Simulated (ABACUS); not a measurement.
Crystal: SrNbO3.

```
Nb Sr O
1.0
     4.06969    0.00000    0.00000
     0.00000    4.06969    0.00000
     0.00000    0.00000    4.06969
Nb Sr O
1 1 3
Direct
  0.00000 0.00000 0.00000
  0.50000 0.50000 0.50000
  0.50000 0.00000 0.00000
  0.00000 0.00000 0.50000
  0.00000 0.50000 0.00000
```

The cell comes from a database or a generator and needn't be the stable form of this composition.

* Program: ABACUS 3.10.1
* Task: single point
* Functional: PBEsol
* Potentials or basis: PseudoDojo NC SR 0.4.1 PBEsol standard
* Cutoff: 1143 eV
* Density cutoff: 4572 eV
* Basis: plane waves
* k mesh: 7 × 7 × 7
* Occupations: fermi-dirac, width 0.05 eV
* Spin: no spin polarisation

On this cell: pressure -7.0 GPa; largest force zero by symmetry; band gap on the k mesh none (metal or under the smearing width).

The same run follows on a disturbed copy (atoms moved at random, drawn with an rms of 0.05 Å):

```
Nb Sr O
1.0
     4.06969    0.00000    0.00000
     0.00000    4.06969    0.00000
     0.00000    0.00000    4.06969
Nb Sr O
1 1 3
Direct
  0.00085 0.99065 0.00649
  0.50079 0.51509 0.49518
  0.50953 0.98496 0.00450
  0.99426 0.99784 0.50332
  0.98366 0.50068 0.98868
```

What does the disturbed cell give?

The energy (extrapolated to zero smearing) moves by +15.1 meV/atom; pressure -6.6 GPa; largest force 0.890 eV/Å; band gap on the k mesh none (metal or under the smearing width).

Forces in eV/Å, atoms in the order of the input:
```
Nb  -0.035  0.633 -0.540
Sr   0.095 -0.112  0.120
O   -0.871  0.163  0.083
O    0.301 -0.099 -0.060
O    0.510 -0.584  0.398
```

Stress tensor (GPa, compression positive):
```
-6.56 -0.07 -0.02
-0.07 -6.40 -0.06
-0.02 -0.06 -6.76
```

Caveats: an odd number of electrons without spin polarisation forces a metal; a magnetic or distorted state may lie lower.

Cost: of two timed runs behind this (PBEsol single point; inputs of 5 atoms), the shorter took 10 s of wall time and the longer 80 s, on 4 MPI ranks of Intel Xeon 6975P-C (Granite Rapids). Launch command: `OMP_NUM_THREADS=1 mpirun -np 4 abacus > log`. The hosts were shared with other jobs, which can slow a run.
